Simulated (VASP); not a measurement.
The system is TaF3.

```
CELL_PARAMETERS angstrom
3.90120 0.00000 0.00000
0.00000 3.90120 0.00000
0.00000 0.00000 3.90120
ATOMIC_POSITIONS crystal
Ta 0.00000 0.00000 0.00000
F 0.00000 0.00000 0.50000
F 0.00000 0.50000 0.00000
F 0.50000 0.00000 0.00000
```

```yaml
Program: VASP 6.6.1
Task: relaxation of cell and atoms
Functional: r2SCAN
Potentials_or_basis: VASP PAW PBE potentials, release 64 (Ta_pv, F)
Cutoff: 600 eV
k_mesh: 5 × 5 × 5
Occupations: fermi-dirac, width 0.05 eV
Spin: no spin polarisation
```

At the start: pressure 23.2 GPa; volume 14.84 Å³/atom.

Q: How do energy, volume and symmetry change on relaxing?

A: Over 18 steps the energy falls by 145.8 meV/atom and the volume is 17.15 Å³/atom (+15.5 %); space group Pm-3m (No. 221, to 0.05 Å).

The path:
| step | energy change (eV) | largest force (eV/Å) | pressure (GPa) | volume (Å³) |
| --- | --- | --- | --- | --- |
| 1 | 0.0000 | 0.0000 | 23.16 | 59.37 |
| 2 | -0.0823 | 0.0000 | -12.60 | 79.79 |
| 3 | -0.5828 | 0.0000 | -0.37 | 68.83 |
| 4 | -0.5831 | 0.0000 | -0.05 | 68.64 |
| 5 | -0.5830 | 0.0000 | 0.27 | 68.44 |
| 6 | -0.5830 | 0.0000 | 0.28 | 68.45 |
| 7 | -0.5830 | 0.0000 | 0.26 | 68.46 |
| 8 | -0.5830 | 0.0000 | 0.25 | 68.46 |
| 9 | -0.5830 | 0.0000 | 0.25 | 68.46 |
| 10 | -0.5830 | 0.0000 | 0.25 | 68.46 |
| 11 | -0.5830 | 0.0000 | 0.25 | 68.46 |
| 12 | -0.5830 | 0.0000 | 0.25 | 68.46 |
| 13 | -0.5830 | 0.0000 | 0.25 | 68.46 |
| 14 | -0.5830 | 0.0000 | 0.24 | 68.47 |
| 15 | -0.5830 | 0.0000 | 0.21 | 68.49 |
| 16 | -0.5831 | 0.0000 | 0.16 | 68.51 |
| 17 | -0.5831 | 0.0000 | 0.05 | 68.57 |
| 18 | -0.5831 | 0.0000 | 0.01 | 68.60 |

Final structure:
```yaml
crystal:
  lattice:
    - [4.09363, 0.00000, 0.00000]
    - [0.00000, 4.09363, 0.00000]
    - [0.00000, 0.00000, 4.09363]
  atoms:
    - { symbol: Ta, position: [0.00000, 0.00000, 0.00000] }
    - { symbol: F, position: [0.00000, 0.00000, 0.50000] }
    - { symbol: F, position: [0.00000, 0.50000, 0.00000] }
    - { symbol: F, position: [0.50000, 0.00000, 0.00000] }
```

Caveat: the volume moved by over 15 % at a fixed basis, so the end points are rough; the PAW data sets were made with another functional, which shifts forces and pressure a little.

The r2SCAN cell relaxation behind this (4 atoms in its input) took 5.3 min of wall time on one MPI rank of AMD EPYC 9R45 (Zen 5). Launch command: `mpirun -np 1 vasp_std > vasp.out`. The host was shared, so the time is rough.
